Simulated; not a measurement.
**NMR crystallography of Li2O with Na replacing Li: given against relaxed positions**

Start: a supercell of Li2O (antifluorite type, Fm-3m) built from a measured structure from the Crystallography Open Database (COD), with all atoms left at the host's positions.

Space group F-43m (No. 216); a = 9.2200 Å.

```
site  Wyckoff  site symmetry       x       y       z
  Na       4a           -43m  0.5000  0.0000  0.5000
 Li2      24g           2.mm  0.7500  0.0000  0.7500
 Li8       4b           -43m  0.0000  0.5000  0.0000
 Li9       4d           -43m  0.7500  0.7500  0.7500
Li10      24f           2.mm  0.0000  0.7500  0.0000
Li16       4c           -43m  0.2500  0.2500  0.2500
 O17      16e            .3m  0.3750  0.1250  0.3750
 O20      16e            .3m  0.8750  0.8750  0.6250
```

One atom of each set is listed; the run and its k-mesh use a cell of 24 atoms with edges of 6.52, 6.52, 6.52 Å.

The numbers come from a DFT calculation (PBE, plane waves and PAW, scalar-relativistic, 420 eV cutoff, Γ-centred 4×4×4 k-points, Fermi–Dirac smearing 0.01 eV).

The largest force at the start is 1.9 eV/Å. Relaxing the ions at fixed cell moves them by 0.107 Å at most (atom 17, O) and 0.054 Å rms. End positions:

Na (0.5000, 0.0000, 0.5000)
Li2 (0.7500, 0.0038, 0.7500)
Li8 (0.0000, 0.5000, 0.0000)
Li9 (0.7500, 0.7500, 0.7500)
Li10 (0.0000, 0.7445, 0.0000)
Li16 (0.2500, 0.2500, 0.2500)
O17 (0.3683, 0.1317, 0.3683)
O20 (0.8756, 0.8756, 0.6244)

```json
{"site": "Na", "moved (Å)": "0.000", "first shell before": "4 O at 2.00 Å", "first shell after": "4 O at 2.10 Å", "V_zz before (10²¹ V/m²)": "0.00", "η before": "–"}
{"site": "Li2", "moved (Å)": "0.035", "first shell before": "4 O at 2.00 Å", "first shell after": "4 O at 1.94–2.02 Å", "V_zz before (10²¹ V/m²)": "-0.014", "η before": "0.02"}
{"site": "Li10", "moved (Å)": "0.051", "first shell before": "4 O at 2.00 Å", "first shell after": "4 O at 1.96–2.06 Å; also 5 Li at 2.25–2.31 Å", "V_zz before (10²¹ V/m²)": "0.044", "η before": "0.57"}
{"site": "O17", "moved (Å)": "0.107", "first shell before": "7 Li at 2.00 Å, 1 Na at 2.00 Å", "first shell after": "7 Li at 1.89–2.06 Å, 1 Na at 2.10 Å", "V_zz before (10²¹ V/m²)": "-2.26", "η before": "0.00"}
{"site": "O20", "moved (Å)": "0.010", "first shell before": "8 Li at 2.00 Å", "first shell after": "8 Li at 1.96–2.02 Å", "V_zz before (10²¹ V/m²)": "0.011", "η before": "0.00"}
```

**Question.** How do the gradients change?

**Answer.** 

```csv
site,V_zz after,η after,change of V_zz
Na,0.00,–,0.00
Li2,0.063,0.54,–
Li10,0.079,0.83,+0.03
O17,-2.16,0.00,+0.10
O20,0.12,0.00,+0.11
```

The largest change of V_zz along a kept axis is on O20, from 0.011 to 0.12. In per cent, |V_zz| changes by -4 on O (all sites that start above 0.5). On Li2 the largest principal value lies along another axis in the second run, so the two V_zz can't be compared directly. Other sites without a gradient aren't listed.

The defect repeats with the cell of 24 atoms, so it feels its images: sites between two images don't show the values beside a lone defect, and zeros or small values of η there can come from the images' arrangement. The cell keeps the host's lattice, where the PBE pressure is 6 GPa.
Before: The neighbours have not yet relaxed around the defect (largest force 1.9 eV/Å), so a real crystal will differ.
After: The relaxation keeps the site symmetry -43m of the start, so the impurity can't leave its site; a start off the site could end lower. With these PAW files V_zz is typically within 2 to 3 % of all-electron values, but misses above 10 % occur on Li.

Time and hardware: of two timed runs behind this (inputs of 24 atoms), the shorter took 15 s of wall time and the longer 36 s, on one thread of Arm Neoverse V1. Launch command: `dft run input.yaml --threads 1 --pin off --max-ram 3072MiB --backend cpu --events-out ev --progress --plain --runs-dir out`. The machines were shared with other jobs. The program was a development build.
